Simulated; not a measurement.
A run of the program is set up as follows.

File run.py:

```python
import json

import ase.io
import numpy as np
from ase.calculators.calculator import CalculationFailed, Calculator
from ase.stress import full_3x3_to_voigt_6_stress
from ase.units import GPa
from ase.eos import EquationOfState

import dft as az

class DftCalculator(Calculator):
    implemented_properties = ["energy", "free_energy", "forces", "stress", "magmom"]

    def calculate(self, atoms, properties, system_changes):
        super().calculate(atoms, properties, system_changes)
        structure = atoms.copy()
        structure.set_constraint()
        structure.set_momenta(None)
        structure.set_masses(None)
        outcome = (
            az.Crystal.from_ase(structure)
            .calculation()
            .basis(xc_grid=2)
            .kpoints(8, 8, 8, shift=(0.5, 0.5, 0.5))
            .functional("pbe", dispersion="d3bj")
            .pseudopotentials(kind="paw")
            .hubbard(projectors="ortho-atomic")
            .hubbard("Mn", "d", u_eff=3.5)
            .spin("collinear")
            .scf(tolerance=2e-10)
            .occupations(method="tetrahedron")
            .forces()
            .stress()
            .run(threads=2)
        )
        if not outcome.report["converged"]:
            raise CalculationFailed("SCF not converged")
        report = outcome.report
        self.results = {
            "free_energy": report["lagrangian_ev"],
            "energy": report["lagrangian_ev"],
            "forces": np.array(report["forces_ev_ang"]),
            "stress": -GPa * full_3x3_to_voigt_6_stress(report["stress_gpa"]),
            "magmom": report["magnetization_mub"],
        }

np.set_printoptions(precision=5, suppress=True, linewidth=110)
atoms = ase.io.read("MnSe.cif")
atoms.info.pop("occupancy", None)
atoms.set_initial_magnetic_moments([0.0, 4.0])
atoms.calc = DftCalculator()
cell = atoms.cell.copy()
volumes, energies = [], []
for x in (0.94, 0.96, 0.98, 1.0, 1.02, 1.04, 1.06):
    atoms.set_cell(cell * x ** (1 / 3), scale_atoms=True)
    volumes.append(atoms.get_volume() / len(atoms))
    energies.append(atoms.get_potential_energy() / len(atoms))
    print(f"x {x:.2f}  V = {volumes[-1]:.4f} A^3/atom  E = {energies[-1]:.6f} eV/atom  P = {-atoms.get_stress()[:3].mean() / GPa:.3f} GPa")
v0, e0, b0 = EquationOfState(volumes, energies, eos="sjeos").fit()
print(f"V0 = {v0:.4f} A^3/atom, E0 = {e0:.6f} eV/atom, B0 = {b0 / GPa:.2f} GPa")
```

Contents of MnSe.cif:

```cif
data_MnSe
_cell_length_a 4.22230147
_cell_length_b 4.22230147
_cell_length_c 4.22230147
_cell_angle_alpha 60.00000000
_cell_angle_beta 60.00000000
_cell_angle_gamma 60.00000000
_space_group_name_H-M_alt 'P1'
_space_group_name_Hall 'P 1'
_space_group_IT_number 1
loop_
_space_group_symop_operation_xyz
'x,y,z'
loop_
_atom_site_label
_atom_site_type_symbol
_atom_site_symmetry_multiplicity
_atom_site_Wyckoff_symbol
_atom_site_fract_x
_atom_site_fract_y
_atom_site_fract_z
_atom_site_occupancy
Se1 Se 1 a 0.7500000000 0.7500000000 0.7500000000 1
Mn1 Mn 1 a 0.0000000000 0.0000000000 0.0000000000 1
```

Potentials or basis: built-in PAW.

The run is started by

```bash
$ python run.py
```

(1) Predict the pressure derivative of the bulk modulus.

(2) Predict the equilibrium volume.

Results:

(1) 4.3.

(2) 26.22 Å³/atom.

Caveat: the magnetic or orbital state may not be the lowest; with tetrahedron occupations forces and stress needn't match the slope of the energy.

Cost: the PBE+D3(BJ)+U equation of state behind this (2 atoms in its input) took 62 s of wall time on 2 threads of Arm Neoverse V2. The host was shared, so the time is rough. The program was a development build.
